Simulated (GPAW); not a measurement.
# GaAs: band structure with optPBE-vdW

Crystal: GaAs.

```
As Ga
1.0
     3.99359    0.00000    0.00000
    -1.99680    3.45855    0.00000
     0.00000    0.00000    6.58611
As Ga
2 2
Direct
  0.66667 0.33333 0.87402
  0.33333 0.66667 0.37402
  0.66667 0.33333 0.49998
  0.33333 0.66667 0.99998
```

Measurements of this composition are mostly on another form, of space group No. 216.

- Program: GPAW 26.7.0
- Task: band structure
- Functional: optPBE-vdW
- Potentials or basis: GPAW PAW data sets (gpaw-data 1.2.1)
- Cutoff: 600 eV
- Basis: pw
- k mesh: 6 × 6 × 3
- Occupations: fermi-dirac, width 0.05 eV
- Spin: spin-orbit coupling, no magnetisation
- Maxiter: 150
- Band path: GMKGALHA,LM,KH
- Band points: 100
- spin axis theta (degrees): 0
- spin axis phi (degrees): 0
- Soc after scf: second variation

```
Largest force           : 0.039 eV/Å
Band gap on the k mesh  : 0.42 eV, direct
Band gap along the path : 0.42 eV, direct
```

Forces on the atoms (eV/Å):
```
As   0.000  0.000 -0.039
As   0.000  0.000 -0.039
Ga   0.000  0.000  0.039
Ga   0.000  0.000  0.039
```

Levels at the corners of the path, in eV from the valence-band top:
```
point  band 13  band 14  band 15  band 16  band 17  band 18  band 19  band 20
    Γ    -0.10    -0.10     0.00     0.00     0.42     0.42     0.66     0.66
    M    -2.52    -2.52    -1.32    -1.32     1.25     1.25     2.23     2.23
    K    -3.16    -3.13    -2.90    -2.90     2.14     2.14     4.43     4.67
    Γ    -0.10    -0.10     0.00     0.00     0.42     0.42     0.66     0.66
    A    -0.71    -0.71    -0.71    -0.71     1.38     1.38     1.38     1.38
    L    -2.16    -2.16    -2.16    -2.16     1.21     1.21     1.21     1.21
    H    -1.87    -1.87    -1.82    -1.82     1.97     1.97     2.01     2.01
    A    -0.71    -0.71    -0.71    -0.71     1.38     1.38     1.38     1.38
    L    -2.16    -2.16    -2.16    -2.16     1.21     1.21     1.21     1.21
    M    -2.52    -2.52    -1.32    -1.32     1.25     1.25     2.23     2.23
    K    -3.16    -3.13    -2.90    -2.90     2.14     2.14     4.43     4.67
    H    -1.87    -1.87    -1.82    -1.82     1.97     1.97     2.01     2.01
```

Run time: 97 s on 1 thread of Arm Neoverse V1 (shared host), peak memory 0.51 GiB.

Caveat: spin-orbit coupling was added after a scalar SCF, so levels and gaps hold it while energy, forces, pressure and moments don't; this program's spin-orbit splittings come out too wide for heavy elements; the PAW data sets were made with another functional, which shifts forces and pressure a little.
